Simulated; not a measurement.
Structure relaxation of SrBi2Pd2

Level of theory: DFT PBE, scalar-relativistic, plane waves, PAW.

The start is a database structure of SrBi2Pd2, space group P4/nmm (No. 129).

The final relaxation ran on this input, with the default PAW datasets:

```yaml
crystal:
  lattice:
    - [4.8397212, 0.0, 0.0]
    - [0.0, 4.8397212, 0.0]
    - [0.0, 0.0, 10.93680624]
  atoms:
    - { symbol: Sr, position: [0.0, 0.5, 0.23445204] }
    - { symbol: Sr, position: [0.5, 0.0, 0.76554796] }
    - { symbol: Bi, position: [0.0, 0.0, 0.5] }
    - { symbol: Bi, position: [0.5, 0.5, 0.5] }
    - { symbol: Bi, position: [0.0, 0.5, 0.87565825] }
    - { symbol: Bi, position: [0.5, 0.0, 0.12434175] }
    - { symbol: Pd, position: [0.0, 0.0, 0.0] }
    - { symbol: Pd, position: [0.5, 0.5, 0.0] }
    - { symbol: Pd, position: [0.0, 0.5, 0.6290992] }
    - { symbol: Pd, position: [0.5, 0.0, 0.3709008] }
basis:
  ecutwfc: 420
kpoints:
  mp_grid: { grid: [8, 8, 4] }
hamiltonian:
  xc: pbe
scf:
  occupations: { method: gaussian, width: 0.1 }
output:
  forces: true
  stress: true
  eigenvalues: true
relax:
  adjacent_minimum: "off"
  f_tol: 0.01
  max_steps: 80
  cell: { stress_tol: 0.05 }
```

Launched as:

```bash
dft run input.yaml --threads 1 --pin off --max-ram 2560MiB --backend cpu --events-out ev --progress --plain --runs-dir out
```

The run took 6.7 min on 1 thread of Arm Neoverse V1, with other jobs on the host, peak memory 0.99 GiB.

End of the output:

```
SCF converged after 10 iterations
Free energy (F): -84571.925456 eV
Harris-Foulkes:  -84571.925456 eV  (|F-HF|=1.46e-11)
Internal energy: -84571.900073 eV  (E = F + TS)
E sigma→0 (E₀):  -84571.912765 eV
Entropy (-TS):   -0.025383 eV (-2.538 meV/atom)
Fermi energy:    12.087893 eV
--- Per-component energies (eV) ---
  E_band       = -1529.453516
  E_kinetic    = 3762.925455
  E_local      = -18693.828268  (includes V_loc(G=0)·N_el)
  E_nonlocal   = 3514.099762
  E_hartree    = 7095.058268
  E_xc         = -1624.719651
  E_vxc        = -1746.085399  (∫ρ·V_xc dr)
  E_paw        = -63052.284893  (= ΣΔE_a)
  E_vpaw       = -2556.680661  (= ΣTr[D̂ρ^β])
  E_aug_tail   = -0.000935  (compensation charges beyond the density's cutoff)
  E_ewald      = -15573.149811
  E_smearing   = -0.025383  (= −TS)
  E_closure    = 0.000000  (closes the sum)
  Σ components = -84571.925456   (vs F -84571.925456, Δ=0.00e0)
--- Forces (eV/Å), atoms counted from 1 ---
  atom   1  Sr     0.00000000     0.00000000    -0.00054546
  atom   2  Sr     0.00000000     0.00000000     0.00054546
  atom   3  Bi     0.00000000     0.00000000     0.00000000
  atom   4  Bi     0.00000000     0.00000000     0.00000000
  atom   5  Bi     0.00000000     0.00000000     0.00196012
  atom   6  Bi     0.00000000     0.00000000    -0.00196012
  atom   7  Pd     0.00000000     0.00000000     0.00000000
  atom   8  Pd     0.00000000     0.00000000     0.00000000
  atom   9  Pd     0.00000000     0.00000000     0.00557936
  atom  10  Pd     0.00000000     0.00000000    -0.00557936
  max |Σ_I F_I| component: 0.00e0 eV/Å
--- Stress (GPa, compression-positive) ---
        0.000597       0.000000       0.000000
        0.000000       0.000597       0.000000
        0.000000       0.000000      -0.004299
  P = ⅓ Tr σ = -0.0010 GPa (-0.010 kbar)
--- Relaxed structure (4 steps of the walk, 4 accepted, 1 SCFs on fresh bases) ---
  F+E_penalty+E_count = -84571.92545647 eV   max|allowed force component| = 5.579e-3 eV/Å   (the final SCF, on the basis selected at the relaxed cell)
  cell:  # Å, volume = 262.9851 Å³
    - [4.887007, 0.000000, 0.0]
    - [0.000000, 4.887007, 0.0]
    - [0.0, 0.0, 11.011466]
  atoms:
    - { symbol: Sr, position: [0.000000, 0.5, 0.234138] }
    - { symbol: Sr, position: [0.5, 0.000000, 0.765862] }
    - { symbol: Bi, position: [0.000000, 0.000000, 0.5] }
    - { symbol: Bi, position: [0.5, 0.5, 0.5] }
    - { symbol: Bi, position: [0.000000, 0.5, 0.876321] }
    - { symbol: Bi, position: [0.5, 0.000000, 0.123679] }
    - { symbol: Pd, position: [0.000000, 0.000000, 0.0] }
    - { symbol: Pd, position: [0.5, 0.5, 0.0] }
    - { symbol: Pd, position: [0.000000, 0.5, 0.629491] }
    - { symbol: Pd, position: [0.5, 0.000000, 0.370509] }
```

Total energies depend on the potentials used, so only differences within one code and one set of settings carry meaning.

The result has space group P4/nmm (No. 129). Around Sr lie 4 Pd at 3.55 Å, 9 Bi at 3.66–3.94 Å and 4 Pd at 3.77 Å (next Pd at 4.35 Å); around Bi on Wyckoff site b (2 atoms of the primitive cell) lie 4 Pd at 2.83 Å; Bi on Wyckoff site c (2 atoms of the primitive cell) has 5 Pd at 2.72–2.80 Å; Pd on Wyckoff site a (2 atoms of the primitive cell) is coordinated by 4 Bi at 2.80 Å, 4 Pd at 3.46 Å and 4 Sr at 3.55 Å.

Against the elements it lies at -0.59 eV/atom. The zero of energy is the elements' standard structures at the same level; no fitted shifts are applied.

The k mesh leaves about 4 meV/atom of noise in metals. Spin–orbit coupling is left out.

Symmetry constrained the relaxation, so the result can be a saddle point.